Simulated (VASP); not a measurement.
# BH8N (Pma2) in VASP: further runs

The runs below take BH8N through electric field gradients, with PBE, r2SCAN.

All numbers are computed with VASP 6.6.1; they aren't measurements. Logs are shortened: lines on timing, memory, paths and dates and some standing lists are left out, and cuts for length are marked.

## Step 1: The structure

The structure is orthorhombic, space group Pma2 (No. 28). The conventional cell has a = 8.640 Å, b = 4.143 Å, c = 4.090 Å, α = 90.00°, β = 90.00°, γ = 90.00°. B (site symmetry m) has 4 H at 1.22 to 1.23 Å as nearest neighbours. H (site symmetry 1) has 1 N at 1.03 Å as nearest neighbours. H (site symmetry 1) is surrounded by 1 N at 1.04 Å. Around H (site symmetry 1) lie 1 B at 1.22 Å. Around H (site symmetry m) lie 1 B at 1.23 Å. H (site symmetry m) has 1 B at 1.23 Å as nearest neighbours. N (site symmetry 2) is surrounded by 4 H at 1.03 to 1.04 Å.

The cell comes from a database or a generator and needn't be the stable form of this composition.

## Step 2: Electric field gradients, PBE

Input file INCAR:

```
SYSTEM = BH8N
  PREC = Accurate
  ENCUT = 520
  EDIFF = 1E-8
  ISMEAR = -1
  SIGMA = 0.05
  LREAL = Auto
  LASPH = .True.
  NELM = 80
  ALGO = Fast
  ISIF = 2
  LWAVE = .False.
  LCHARG = .False.
  GGA = PE
  LEFG = .True.
  NBANDS = 32
```

Input file KPOINTS:

```
regular mesh
0
Gamma
  4 7 7
  0 0 0
```

Input file POSCAR:

```
BH8N
1.0
    8.6404920000      0.0000000000      0.0000000000
    0.0000000000      4.1425690000      0.0000000000
    0.0000000000      0.0000000000      4.0898960000
B H N
2 16 2
Direct
    0.7500000000      0.4546290000      0.5242430000
    0.2500000000      0.5453710000      0.5242430000
    0.4341660000      0.8498550000      0.8998270000
    0.5658340000      0.1501450000      0.8998270000
    0.0658340000      0.8498550000      0.8998270000
    0.9341660000      0.1501450000      0.8998270000
    0.4268480000      0.1373090000      0.1913320000
    0.5731520000      0.8626910000      0.1913320000
    0.0731520000      0.1373090000      0.1913320000
    0.9268480000      0.8626910000      0.1913320000
    0.8652690000      0.5728690000      0.6497270000
    0.1347310000      0.4271310000      0.6497270000
    0.6347310000      0.5728690000      0.6497270000
    0.3652690000      0.4271310000      0.6497270000
    0.7500000000      0.1607060000      0.5710290000
    0.2500000000      0.8392940000      0.5710290000
    0.7500000000      0.5048890000      0.2284260000
    0.2500000000      0.4951110000      0.2284260000
    0.5000000000      0.0000000000      0.0465300000
    0.0000000000      0.0000000000      0.0465300000
```

Potentials or basis: VASP PAW PBE potentials, release 64 (B, H, N).

Run with:

```bash
$ cat potpaw_PBE.64/B/POTCAR potpaw_PBE.64/H/POTCAR potpaw_PBE.64/N/POTCAR > POTCAR
$ mpirun -np 1 vasp_std > vasp.out
```

OUTCAR:

```text
SYSTEM = BH8N
   PREC = Accurate
   ENCUT = 520
   EDIFF = 1E-8
   ISMEAR = -1
   LREAL = Auto
   LASPH = .True.
   NELM = 80
   ISIF = 2
   GGA = PE

 ion  position               nearest neighbor table
   1  0.750  0.455  0.524-  11 1.22  13 1.22  17 1.23  15 1.23
   2  0.250  0.545  0.524-  12 1.22  14 1.22  18 1.23  16 1.23
   3  0.434  0.850  0.900-  19 1.03
   4  0.566  0.150  0.900-  19 1.03
   5  0.066  0.850  0.900-  20 1.03
   6  0.934  0.150  0.900-  20 1.03
   7  0.427  0.137  0.191-  19 1.04
   8  0.573  0.863  0.191-  19 1.04
[... 8 lines left out ...]
  17  0.750  0.505  0.228-   1 1.23
  18  0.250  0.495  0.228-   2 1.23
  19  0.500  0.000  0.047-   3 1.03   4 1.03   7 1.04   8 1.04
  20  0.000  0.000  0.047-   5 1.03   6 1.03   9 1.04  10 1.04

  LATTYP: Found a simple orthorhombic cell.
 ALAT       =     4.0898960000
 B/A-ratio  =     1.0128788116
 C/A-ratio  =     2.1126434511

  Lattice vectors:

 A1 = (   0.0000000000,   0.0000000000,  -4.0898960000)
 A2 = (   0.0000000000,   4.1425690000,   0.0000000000)
 A3 = (   8.6404920000,   0.0000000000,   0.0000000000)

Analysis of symmetry for initial positions (statically):
=====================================================================
 Subroutine PRICEL returns:
 Original cell was already a primitive cell.

 Routine SETGRP: Setting up the symmetry group for a
 simple orthorhombic supercell.

 Subroutine GETGRP returns: Found  4 space group operations
 (whereof  2 operations were pure point group operations)
 out of a pool of  8 trial point group operations.

The static configuration has the point symmetry C_2 .
 The point group associated with its full space group is C_2v.

Analysis of symmetry for dynamics (positions and initial velocities):
=====================================================================
 Subroutine PRICEL returns:
 Original cell was already a primitive cell.

 Routine SETGRP: Setting up the symmetry group for a
 simple orthorhombic supercell.

 Subroutine GETGRP returns: Found  4 space group operations
[... 939 lines left out ...]

 [... further k-points ...]

 [bands above 28 left out]

------------------------ aborting loop because EDIFF is reached ----------------------------------------

  FORCE on cell =-STRESS in cart. coord.  units (eV):
  Direction    XX          YY          ZZ          XY          YZ          ZX
  --------------------------------------------------------------------------------------
  -------------------------------------------------------------------------------------
  Total       -0.4466963     -0.2256613      0.1838894      0.0000000      0.0000000      0.0000000
  in kB       -4.8888022     -2.4697170      2.0125504      0.0000000      0.0000000      0.0000000
  external PRESSURE =      -1.7819896 kB  Pullay stress =       0.0000000 kB

 VOLUME and BASIS-vectors are now :
 -----------------------------------------------------------------------------
  energy-cutoff  :      520.00
  volume of cell :      146.39
      direct lattice vectors                 reciprocal lattice vectors
     8.640492000  0.000000000  0.000000000     0.115734150  0.000000000  0.000000000
     0.000000000  4.142569000  0.000000000     0.000000000  0.241396100  0.000000000
     0.000000000  0.000000000  4.089896000     0.000000000  0.000000000  0.244504995

 POSITION                                       TOTAL-FORCE (eV/Angst)
 -----------------------------------------------------------------------------------
      6.48037      1.88333      2.14410        -0.000000     -0.056065      0.053421
      2.16012      2.25924      2.14410        -0.000000      0.056065      0.053421
      3.75141      3.52058      3.68020        -0.109593     -0.066335     -0.050941
      4.88908      0.62199      3.68020         0.109593      0.066335     -0.050941
      0.56884      3.52058      3.68020         0.109593     -0.066335     -0.050941
      8.07165      0.62199      3.68020        -0.109593      0.066335     -0.050941
[... 12 lines left out ...]
      4.32025      0.00000      0.19030        -0.000000      0.000000      0.201888
      0.00000      0.00000      0.19030        -0.000000      0.000000      0.201888
 -----------------------------------------------------------------------------------
    total drift:                                0.000000      0.000000      0.001823

  FREE ENERGIE OF THE ION-ELECTRON SYSTEM (eV)
  ---------------------------------------------------
  free  energy   TOTEN  =       -87.9955128681 eV

  energy  without entropy=      -87.9955128680  energy(sigma->0) =      -87.99551287

 Electric field gradients (V/A^2)
---------------------------------------------------------------------
 ion       V_xx      V_yy      V_zz      V_xy      V_xz      V_yz
---------------------------------------------------------------------
   1       0.176     0.457    -0.633     0.000     0.000    -1.106
   2       0.176     0.457    -0.633     0.000    -0.000     1.106
   3      -1.512     1.414     0.098    14.331    13.645    15.076
   4      -1.512     1.414     0.098    14.331   -13.645   -15.076
   5      -1.512     1.414     0.098   -14.331   -13.645    15.076
   6      -1.512     1.414     0.098   -14.331    13.645   -15.076
[... 12 lines left out ...]
  19       0.177    -0.412     0.235    -2.277    -0.000     0.000
  20       0.177    -0.412     0.235     2.277    -0.000    -0.000
---------------------------------------------------------------------

 Electric field gradients after diagonalization (V/A^2)
 (convention: |V_zz| > |V_xx| > |V_yy|)
----------------------------------------------------------------------
 ion       V_xx      V_yy      V_zz     asymmetry (V_yy - V_xx)/ V_zz
----------------------------------------------------------------------
   1       1.145     0.176    -1.321       0.734
   2       1.145     0.176    -1.321       0.734
   3     -14.457   -14.319    28.775       0.005
   4     -14.457   -14.319    28.775       0.005
   5     -14.457   -14.319    28.775       0.005
   6     -14.457   -14.319    28.775       0.005
[... 12 lines left out ...]
  19       2.179     0.235    -2.414       0.806
  20       2.179     0.235    -2.414       0.806
----------------------------------------------------------------------

           NMR quadrupolar parameters

 Cq : quadrupolar parameter    Cq=e*Q*V_zz/h
 eta: asymmetry parameters     (V_yy - V_xx)/ V_zz
 Q  : nuclear electric quadrupole moment in mb (millibarn)
----------------------------------------------------------------------
 ion       Cq(MHz)       eta       Q (mb)
----------------------------------------------------------------------
   1      -0.003       0.734       1.000
   2      -0.003       0.734       1.000
   3       0.070       0.005       1.000
   4       0.070       0.005       1.000
   5       0.070       0.005       1.000
   6       0.070       0.005       1.000
[... 12 lines left out ...]
  19      -0.006       0.806       1.000
  20      -0.006       0.806       1.000
----------------------------------------------------------------------
```

stdout:

```text
POSCAR found type information on POSCAR B H N
 POSCAR found :  3 types and      20 ions
 scaLAPACK will be used
 LDA part: xc-table for (Slater+PW92), standard interpolation
 POSCAR, INCAR and KPOINTS ok, starting setup
 FFT: planning ... GRIDC
 FFT: planning ... GRID_SOFT
 FFT: planning ... GRID
 WAVECAR not read
 entering main loop
ion   1

ion   2

ion   3
     0.0000116     4.9482785     5.2191986     0.0586615     4.8228561    -0.3975669
     0.0000158     4.9482785     5.2191986     0.0586615     4.8228561    -0.3975669
     0.0000215     4.9482785     5.2191986     0.0586615     4.8228561    -0.3975669
     0.0000293     4.9482785     5.2191986     0.0586615     4.8228560    -0.3975669

     0.0000116     5.1762178     5.4596177     0.0613637     5.0450179    -0.4158806
     0.0000158     5.1762178     5.4596177     0.0613637     5.0450179    -0.4158806
     0.0000215     5.1762178     5.4596177     0.0613637     5.0450179    -0.4158805
     0.0000293     5.1762178     5.4596177     0.0613637     5.0450179    -0.4158805
[... 106 lines left out ...]
     0.0000116    -0.8289926     0.4187814    -0.3513225    -0.8590085     0.6158276
     0.0000158    -0.8289926     0.4187814    -0.3513225    -0.8590085     0.6158276
     0.0000215    -0.8289926     0.4187814    -0.3513225    -0.8590085     0.6158276
     0.0000293    -0.8289926     0.4187814    -0.3513225    -0.8590085     0.6158276

ion  14
     0.0000116    -0.7924871    -0.4003400
```

Wall time 7 min (1 thread of Intel Xeon Platinum 8259CL at 2.50GHz (Skylake/Cascade Lake), shared host); peak memory 0.31 GiB.

Results:

```
Free energy            : -87.9955 eV
Pressure               : -0.2 GPa
Largest force          : 0.202 eV/Å
Band gap on the k mesh : 5.62 eV, indirect (least direct gap 5.63 eV)
```

Forces in eV/Å, atoms in the order of the input:
```
B    0.000 -0.056  0.053
B    0.000  0.056  0.053
H   -0.110 -0.066 -0.051
H    0.110  0.066 -0.051
H    0.110 -0.066 -0.051
H   -0.110  0.066 -0.051
H    0.032  0.008 -0.013
H   -0.032 -0.008 -0.013
H   -0.032  0.008 -0.013
H    0.032 -0.008 -0.013
H    0.049  0.013 -0.019
H   -0.049 -0.013 -0.019
H   -0.049  0.013 -0.019
H    0.049 -0.013 -0.019
H    0.000 -0.012 -0.045
H    0.000  0.012 -0.045
H    0.000  0.023 -0.045
H    0.000 -0.023 -0.045
N    0.000  0.000  0.202
N    0.000  0.000  0.202
```

Stress tensor (GPa, compression positive):
```
-0.49  0.00  0.00
 0.00 -0.25  0.00
 0.00  0.00  0.20
```

Levels at points of the mesh, in eV from the valence-band top:
```
           k point  band 13  band 14  band 15  band 16  band 17  band 18  band 19  band 20
(0.00, 0.00, 0.00)    -0.31    -0.29    -0.25    -0.01     5.62     6.61     7.06     7.43
(0.50, 0.00, 0.00)    -0.33    -0.33    -0.07    -0.07     6.34     6.34     7.00     7.00
```

Electric field gradients, principal values (V/Å²):
```
atom      Vxx      Vyy     Vzz
 1 B    0.176    1.145  -1.321
 2 B    0.176    1.145  -1.321
 3 H  -14.319  -14.457  28.775
 4 H  -14.319  -14.457  28.775
 5 H  -14.319  -14.457  28.775
 6 H  -14.319  -14.457  28.775
 7 H  -14.386  -14.493  28.879
 8 H  -14.386  -14.493  28.879
 9 H  -14.386  -14.493  28.879
10 H  -14.386  -14.493  28.879
11 H   -8.990   -9.712  18.701
12 H   -8.990   -9.712  18.701
13 H   -8.990   -9.712  18.701
14 H   -8.990   -9.712  18.701
15 H   -8.353   -8.628  16.981
16 H   -8.353   -8.628  16.981
17 H   -8.619   -8.784  17.403
18 H   -8.619   -8.784  17.403
19 N    0.235    2.179  -2.414
20 N    0.235    2.179  -2.414
```

Caveat: an odd mesh through Γ misses points on the zone boundary, where band edges often lie.

## Step 3: Electric field gradients, r2SCAN

POSCAR is that of step 2.

Input file INCAR.step1:

```
PREC = Accurate ; ENCUT = 520
ISMEAR = -1 ; SIGMA = 0.05
LREAL = Auto ; LASPH = True
NELM = 100 ; NBANDS = 32
GGA = PE ; ALGO = Normal
EDIFF = 1E-4 ; LWAVE = True
LCHARG = False
```

Input file INCAR.step2:

```
PREC = Accurate ; ENCUT = 520
EDIFF = 1E-8 ; ISMEAR = -1
SIGMA = 0.05 ; LREAL = Auto
LASPH = True ; NELM = 100
ALGO = Normal ; ISIF = 2
LWAVE = False ; LCHARG = False
METAGGA = R2SCAN ; LMIXTAU = True
LEFG = True ; NBANDS = 32
ISTART = 1
```

Input file KPOINTS:

```
regular mesh
0
Gamma
  4 7 7
```

Potentials or basis: VASP PAW PBE potentials, release 64 (B, H, N).

Run with:

```bash
$ cat potpaw_PBE.64/B/POTCAR potpaw_PBE.64/H/POTCAR potpaw_PBE.64/N/POTCAR > POTCAR
$ cp INCAR.step1 INCAR
$ mpirun -np 1 vasp_std > vasp.out
$ cp INCAR.step2 INCAR
$ mpirun -np 1 vasp_std > vasp.out
```

OUTCAR:

```text
PREC = Accurate
   ENCUT = 520
   EDIFF = 1E-8
   ISMEAR = -1
   LREAL = Auto
   LASPH = True
   NELM = 100
   ISIF = 2
   METAGGA = R2SCAN
   ISTART = 1

 ion  position               nearest neighbor table
   1  0.750  0.455  0.524-  11 1.22  13 1.22  17 1.23  15 1.23
   2  0.250  0.545  0.524-  12 1.22  14 1.22  18 1.23  16 1.23
   3  0.434  0.850  0.900-  19 1.03
   4  0.566  0.150  0.900-  19 1.03
   5  0.066  0.850  0.900-  20 1.03
   6  0.934  0.150  0.900-  20 1.03
   7  0.427  0.137  0.191-  19 1.04
   8  0.573  0.863  0.191-  19 1.04
[... 8 lines left out ...]
  17  0.750  0.505  0.228-   1 1.23
  18  0.250  0.495  0.228-   2 1.23
  19  0.500  0.000  0.047-   3 1.03   4 1.03   7 1.04   8 1.04
  20  0.000  0.000  0.047-   5 1.03   6 1.03   9 1.04  10 1.04

  LATTYP: Found a simple orthorhombic cell.
 ALAT       =     4.0898960000
 B/A-ratio  =     1.0128788116
 C/A-ratio  =     2.1126434511

  Lattice vectors:

 A1 = (   0.0000000000,   0.0000000000,  -4.0898960000)
 A2 = (   0.0000000000,   4.1425690000,   0.0000000000)
 A3 = (   8.6404920000,   0.0000000000,   0.0000000000)

Analysis of symmetry for initial positions (statically):
[... 1011 lines left out ...]
  ---------------------------------------------------
  free  energy   TOTEN  =       -92.2277756258 eV

  energy  without entropy=      -92.2277756257  energy(sigma->0) =      -92.22777563

 Electric field gradients (V/A^2)
---------------------------------------------------------------------
 ion       V_xx      V_yy      V_zz      V_xy      V_xz      V_yz
---------------------------------------------------------------------
   1       0.095     0.538    -0.633     0.000     0.000    -0.994
   2       0.095     0.538    -0.633     0.000    -0.000     0.994
   3      -1.494     1.399     0.095    14.216    13.552    14.967
   4      -1.494     1.399     0.095    14.216   -13.552   -14.967
   5      -1.494     1.399     0.095   -14.216   -13.552    14.967
   6      -1.494     1.399     0.095   -14.216    13.552   -14.967
[... 12 lines left out ...]
  19       0.118    -0.406     0.288    -2.320    -0.000     0.000
  20       0.118    -0.406     0.288     2.320    -0.000     0.000
---------------------------------------------------------------------

 Electric field gradients after diagonalization (V/A^2)
 (convention: |V_zz| > |V_xx| > |V_yy|)
----------------------------------------------------------------------
 ion       V_xx      V_yy      V_zz     asymmetry (V_yy - V_xx)/ V_zz
----------------------------------------------------------------------
   1       1.107     0.095    -1.202       0.842
   2       1.107     0.095    -1.202       0.842
   3     -14.340   -14.222    28.562       0.004
   4     -14.340   -14.222    28.562       0.004
   5     -14.340   -14.222    28.562       0.004
   6     -14.340   -14.222    28.562       0.004
[... 12 lines left out ...]
  19       2.191     0.288    -2.479       0.768
  20       2.191     0.288    -2.479       0.768
----------------------------------------------------------------------

           NMR quadrupolar parameters

 Cq : quadrupolar parameter    Cq=e*Q*V_zz/h
 eta: asymmetry parameters     (V_yy - V_xx)/ V_zz
 Q  : nuclear electric quadrupole moment in mb (millibarn)
----------------------------------------------------------------------
 ion       Cq(MHz)       eta       Q (mb)
----------------------------------------------------------------------
   1      -0.003       0.842       1.000
   2      -0.003       0.842       1.000
   3       0.069       0.004       1.000
   4       0.069       0.004       1.000
   5       0.069       0.004       1.000
   6       0.069       0.004       1.000
[... 12 lines left out ...]
  19      -0.006       0.768       1.000
  20      -0.006       0.768       1.000
----------------------------------------------------------------------
```

Wall time 17 min (1 thread of Intel Xeon Platinum 8259CL at 2.50GHz (Skylake/Cascade Lake), shared host); peak memory 0.33 GiB.

What came out:

| Property | Result |
| --- | --- |
| Free energy | -92.2278 eV |
| Pressure | -2.1 GPa |
| Largest force | 0.285 eV/Å |
| Band gap on the k mesh | 6.12 eV, indirect (least direct gap 6.13 eV) |

Forces in eV/Å, atoms in the order of the input:
```
B    0.000 -0.062  0.040
B    0.000  0.062  0.040
H    0.041  0.100  0.111
H   -0.041 -0.100  0.111
H   -0.041  0.100  0.111
H    0.041 -0.100  0.111
H    0.194 -0.134 -0.160
H   -0.194  0.134 -0.160
H   -0.194 -0.134 -0.160
H    0.194  0.134 -0.160
H   -0.029 -0.018 -0.061
H    0.029  0.018 -0.061
H    0.029 -0.018 -0.061
H   -0.029  0.018 -0.061
H    0.000  0.069 -0.055
H    0.000 -0.069 -0.055
H    0.000  0.005  0.038
H    0.000 -0.005  0.038
N    0.000  0.000  0.198
N    0.000  0.000  0.198
```

Electric field gradients, principal values (V/Å²):
```tsv
atom	Vxx	Vyy	Vzz
1 B	0.095	1.107	-1.202
2 B	0.095	1.107	-1.202
3 H	-14.222	-14.340	28.562
4 H	-14.222	-14.340	28.562
5 H	-14.222	-14.340	28.562
6 H	-14.222	-14.340	28.562
7 H	-14.288	-14.391	28.679
8 H	-14.288	-14.391	28.679
9 H	-14.288	-14.391	28.679
10 H	-14.288	-14.391	28.679
11 H	-9.003	-9.790	18.793
12 H	-9.003	-9.790	18.793
13 H	-9.003	-9.790	18.793
14 H	-9.003	-9.790	18.793
15 H	-8.391	-8.683	17.074
16 H	-8.391	-8.683	17.074
17 H	-8.667	-8.831	17.498
18 H	-8.667	-8.831	17.498
19 N	0.288	2.191	-2.479
20 N	0.288	2.191	-2.479
```

Caveat: the PAW data sets were made with another functional, which shifts forces and pressure a little; an odd mesh through Γ misses points on the zone boundary, where band edges often lie.
